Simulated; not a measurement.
Runs of the program on HgSe. Symmetry: Fm-3m, No. 225, cubic system. The conventional cell has a = 5.809 Å, b = 5.809 Å, c = 5.809 Å, α = 90.00°, β = 90.00°, γ = 90.00°. Hg (site symmetry m-3m) has 6 Se at 2.90 Å as nearest neighbours. Se (site symmetry m-3m) is surrounded by 6 Hg at 2.90 Å. Measurements of this composition are mostly on another form, of space group No. 216.

```csv
task,level,cell,cutoff (eV),points for each segment of the path,gap on the mesh (eV),pressure (GPa),relaxed volume (Å³/atom)
single point,r2SCAN0,as given,500,-,none,(a),-
single point,HF,as given,420,-,(c),3.8,-
relaxation of cell and atoms,HF,relaxed,420,-,3.82,0.0,25.84
band structure,HSEsol,as given,420,4,none,-4.4,-
relaxation of cell and atoms,HSE03,relaxed,420,-,none,0.0,23.86
single point,B3LYP,as given,420,-,none,2.4,-
single point,PBEsol0,as given,420,-,none,(b),-
band structure,HSE03,as given,420,4,none,-1.6,-
```

Alike in all rows: potentials or basis built-in PAW; no spin polarisation; k mesh 4 × 4 × 4; smearing fermi-dirac 0.05 eV; the mesh is coarse, so values aren't converged.

Question: Fill in the values left out.

Answer: (a) -2.9; (b) -4.7; (c) 3.78.

Caveats: all runs use coarse meshes; the PAW data sets come from PBE, with cores solved anew for the run's functional, which leaves a small shift of forces and pressure; the thresholds are loose for stress (some runs); spin-orbit coupling is left out, which moves the levels of the heavy elements (some runs); the plane-wave basis is chosen anew once the cell has moved, so the energies of steps on either side of that aren't comparable (some runs).

A k mesh can miss the band edges, and the runs leave out spin-orbit coupling on Hg, Se.

A gap of «none» marks a metal or a gap under the smearing width.

Timing: 8 timed runs behind this (inputs of 2 atoms) took 6.5 to 86 s of wall time each (median 31 s), on one NVIDIA H100 GPU, with 2 threads of AMD EPYC 7R13 (Zen 3). Among them: B3LYP single point, 6.5 s; PBEsol0 single point, 19 s; HF single point, 30 s; HSE03 band structure, 32 s; HSE03 cell relaxation, 45 s; HF cell relaxation, 86 s. Each time covers all that its run computed. The hosts were shared with other jobs. The program was a development build.
